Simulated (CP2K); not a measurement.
Al2O3:

```xyz
10
Lattice="5.0680 0.0000 0.0000 2.5941 4.6829 0.0000 -1.7791 -1.2736 4.4353" Properties=species:S:1:pos:R:3 pbc="T T T"
Al   -0.0720    0.5786    2.7236
Al    5.8854    3.0607    1.5663
Al    1.3221    0.1641    0.4010
Al    4.4686    2.7630    3.9642
O     1.3099    1.3526    1.5274
O     7.1303    4.1677    1.0009
O     5.1562    3.6218    0.8063
O     4.4246    2.1499    2.9521
O     3.7354   -0.6399    3.4315
O     1.1226   -0.1721    3.8033
```

The cell comes from a database or a generator and needn't be the stable form of this composition.

The cell isn't the ideal one: all atoms moved at random.

Base run:

| Item | Value |
| --- | --- |
| Program | CP2K 2026.2 |
| Functional | RPBE |
| Potentials or basis | POTENTIAL_UZH Al GTH-PBE-q3, O GTH-PBE-q6; DZVP-MOLOPT-PBE-GTH basis |
| Density cutoff | 11565 eV |
| k mesh | 5 × 5 × 5 |
| Occupations | fermi-dirac, width 0.05 eV |
| Spin | no spin polarisation |

Its results: band gap on the k mesh 3.49 eV, direct; pressure 80.7 GPa; largest force 55.314 eV/Å.

Task: After a change of settings the same cell gave: band gap on the k mesh 3.20 eV, direct; pressure 79.0 GPa; largest force 55.816 eV/Å. Which change was it?
A. functional from RPBE to vdW-DF2
B. functional from RPBE to TPSS
C. functional from RPBE to PBEsol
D. functional from RPBE to revPBE

Result: C.

PBEsol binds more tightly than RPBE, so the same cell stands under less pressure.

Caveats: the cell as given lies far from equilibrium; the potentials were made for another functional, which shifts forces and pressure; the basis of atomic orbitals isn't converged, which shifts pressures, moduli and gaps.

Runs at the PBE level aren't shown here.

Time and hardware: 6 timed runs behind this (inputs of 10 atoms) took 2.4 to 6 min of wall time each (median 2.5 min), on one thread of Arm Neoverse V1. Launch command: `OMP_NUM_THREADS=1 cp2k.psmp -i al2o3_charges.inp -o al2o3_charges.out`. The hosts were shared, so the times are rough.
